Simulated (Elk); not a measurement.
# BaO: equation of state with PBEsol

BaO:

```
Ba O
1.0
     0.00000    2.75000    2.75000
     2.75000    0.00000    2.75000
     2.75000    2.75000    0.00000
Ba O
1 1
Direct
  0.00000 0.00000 0.00000
  0.50000 0.50000 0.50000
```

```yaml
Program: Elk 11.2.3 (patched build)
Task: equation of state
Functional: PBEsol
Potentials_or_basis: APW+lo converged
rgkmax: 10
k_mesh: 8 × 8 × 8
Occupations: fermi-dirac, width 0.05 eV
Spin: no spin polarisation
```

```
Equilibrium volume                      : 20.68 Å³/atom
Bulk modulus                            : 77 GPa
Pressure derivative of the bulk modulus : 4.5
```

Energy against volume, from the lowest point:
```csv
volume (Å³/atom),energy (meV/atom)
19.965,6.26
20.381,0.98
20.797,0.00
21.213,3.05
21.629,9.53
22.045,19.20
```

All runs of the series together: 5 min on 2 threads of Arm Neoverse V1, with other jobs on the host.

Spin-orbit coupling is left out, which matters for the levels of Ba.
